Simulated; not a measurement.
**Ti2C: start and end of a relaxation**

Recipe of this trial structure of Ti2C: random cell by space group and Wyckoff sites (P6_3mc, No. 186). Its size is a rough estimate.

POSCAR.start

```
Ti C
1.0
     4.14182    0.00000    0.00000
    -2.07091    3.58692    0.00000
     0.00000    0.00000    6.13324
Ti C
4 2
Direct
  0.33333 0.66667 0.17419
  0.66667 0.33333 0.67419
  0.33333 0.66667 0.85867
  0.66667 0.33333 0.35867
  0.33333 0.66667 0.49134
  0.66667 0.33333 0.99134
```

Theory: DFT PBE, scalar-relativistic, plane waves, PAW. Cutoff 420 eV, Gaussian smearing, Γ-centred meshes. Cell and atoms relax first on a coarse mesh and then on a finer one. In between, the cell is made exact in the group found at 0.06 Å. In metals the finer mesh still leaves noise of several meV/atom or more. The steps can't lower the symmetry of their start. No spin polarisation in the relaxation; trial moments died out in a coarse test.

POSCAR.end

```
Ti C
1.0
     3.05439    0.00000    0.00000
    -1.52719    2.64518    0.00000
     0.00000    0.00000   10.16868
Ti C
4 2
Direct
  0.33333 0.66667 0.87302
  0.66667 0.33333 0.37302
  0.33333 0.66667 0.62698
  0.66667 0.33333 0.12698
  0.33333 0.66667 0.25000
  0.66667 0.33333 0.75000
```

The symmetry goes from P6_3mc (No. 186) to P6_3/mmc (No. 194). The end has the anti-2H molybdenite type. The volume per atom shrinks by 9.8 %, from 15.2 to 13.7 Å³. The shortest distance goes from 1.94 Å (Ti–Ti) to 2.16 Å (Ti–C). The energy falls by about 1.3 eV/atom (the start's value is from the coarse mesh). The end is written in a standard setting, so origin, axes and order of atoms can differ from the start's.

```yaml
Volume_per_atom: 13.69 Å³
Density: 4.36 g/cm³
Formation_energy: −0.18 eV/atom
Gap_on_the_12×12×4_mesh_of_the_6-atom_cell: 0 eV (a metal)
```

Formation energies are uncorrected and refer to the elements' standard structures at the same level.

The last run used Gaussian smearing of 0.10 eV. The reference form of C is held partly by dispersion forces, which this level lacks. Symmetry constrained the relaxation, so the result can be a saddle point. In all, the 3 runs took 4.7 min on 1 thread of Intel(R) Xeon(R) Platinum 8259CL CPU @ 2.50GHz (Skylake/Cascade Lake), with other jobs on the host. Another cell of Ti2C relaxed alike, in Fd-3m (a Materials Project cell), lies 0.48 eV/atom lower, so this cell isn't the stable form at this level.
